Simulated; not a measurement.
**LaRh3B2 (LaB2Rh3-type): a single-point run**

Wanted: a converged single-point run for LaRh3B2 (LaB2Rh3-type), and a check of what comes out. The structure is shown as the input types it.

Computed with an electronic-structure code (DFT r2SCAN, scalar-relativistic, plane waves, PAW, unless a step's input says otherwise).

3 further runs of the same task are left out: 1 for a known fault of the program, 1 that didn't finish, 1 set aside as unsound or not needed. Runs told in other sessions of the task aren't counted.

## (1) The system as given

Symmetry: P6/mmm, No. 191, hexagonal system. Conventional cell: a = 5.476 Å, b = 5.476 Å, c = 3.151 Å, α = 90.00°, β = 90.00°, γ = 120.00°. La (site symmetry 6/mmm) has 2 La at 3.15 Å and 12 Rh at 3.16 Å and 6 B at 3.16 Å in its first shell of neighbours. B (site symmetry -6m2) has 6 Rh at 2.23 Å and 3 La at 3.16 Å in its first shell of neighbours. Rh (site symmetry mmm) has 4 B at 2.23 Å in its first shell of neighbours.

Coordinates:

```
La B Rh
1.0
     5.47641    0.00000    0.00000
    -2.73820    4.74271    0.00000
     0.00000    0.00000    3.15142
La B Rh
1 2 3
Direct
  0.00000 0.00000 0.00000
  0.33333 0.66667 0.00000
  0.66667 0.33333 0.00000
  0.50000 0.00000 0.50000
  0.50000 0.50000 0.50000
  0.00000 0.50000 0.50000
```

## (2) The calculation

The input, input.yaml:

```yaml
crystal:
  lattice:
    - [5.476409742371, 0.0, 0.0]
    - [-2.738204871185, 4.742709958425, 0.0]
    - [0.0, 0.0, 3.1514241733]
  atoms:
    - { symbol: La, position: [0.0, 0.0, 0.0] }
    - { symbol: B, position: [0.3333333333333, 0.6666666666667, 0.0] }
    - { symbol: B, position: [0.6666666666667, 0.3333333333333, 0.0] }
    - { symbol: Rh, position: [0.5, 0.0, 0.5] }
    - { symbol: Rh, position: [0.5, 0.5, 0.5] }
    - { symbol: Rh, position: [0.0, 0.5, 0.5] }
basis:
  ecutwfc: 500
  ecutrho_ratio: 4
kpoints:
  mp_grid: { grid: [1, 1, 1] }
hamiltonian:
  xc: r2scan
scf:
  occupations: { method: gaussian, width: 0.05 }
  max_iter: 80
output:
  forces: true
  stress: true
```

Command:

```bash
dft run input.yaml --threads 4 --pin off --max-ram 7168MiB --backend cpu --events-out ev --progress --plain --runs-dir out
```

What happens when this is run?

The run converged and reported no error. It gives a pressure of 19 GPa, which is large; a structure far from rest gives such values too, whatever the setting.

In the input, kpoints.mp_grid.grid is [1, 1, 1]. The zone is sampled at a single point, which suits only large cells or molecules.

To check: set kpoints.mp_grid.grid to [6, 6, 10].

Timing: of two timed runs behind this (inputs of 6 atoms), the shorter took 1.2 s of wall time and the longer 36 s, on 4 threads of Arm Neoverse V1. Of these: r2SCAN single point, 36 s. The hosts were shared, so the times are rough. The program was a development build.
